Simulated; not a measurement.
## CsI

```yaml
crystal:
  lattice:
    - [0.00000, 3.90508, 3.90508]
    - [3.90508, 0.00000, 3.90508]
    - [3.90508, 3.90508, 0.00000]
  atoms:
    - { symbol: Cs, position: [0.00000, 0.00000, 0.00000] }
    - { symbol: I, position: [0.50000, 0.50000, 0.50000] }
```

Atom numbers follow the list: Cs1, I2.

Conventional cell: a = 7.810 Å, b = 7.810 Å, c = 7.810 Å, α = 90.00°, β = 90.00°, γ = 90.00°. Cs (atom 1) is surrounded by 6 I at 3.91 Å. Around I (atom 2) lie 6 Cs at 3.91 Å.

The cell is the one relaxed in the Materials Project (mp-614603), not relaxed further here; entries there can be hypothetical.

No spin–orbit coupling, which matters for the heavy atoms here.

All numbers are computed: DFT, PBE, all-electron LAPW, scalar-relativistic; DFT, PBE, PAW with the program's default frozen-core files, scalar-relativistic.

For LAPW: a Γ-centred 6×6×6 k mesh, Fermi–Dirac smearing of 0.03 eV, basis error target 0.5 meV/atom, no spin polarisation. PAW takes a cutoff of 420 eV at this cell. The runs share mesh, smearing and spin set-up. Values come from LAPW unless marked.

| Quantity | Value |
| --- | --- |
| Pressure at this cell | 0.15 GPa |
| Band gap | 3.90 eV, direct at Γ |
| Löwdin charges (with 0.06 e of the cell spilling out of the atomic basis, so their sizes and signs hang on that basis) | Cs1 0.75, I2 -0.69 e |
| Bader charges (from the PAW run) | Cs1 +0.81, I2 -0.81 e |
| Volume per atom | 59.55 Å³ |

Of two timed runs behind this (inputs of 2 atoms), the shorter took 11 s of wall time and the longer 20 s, on one thread (processor not recorded). The program was a development build.
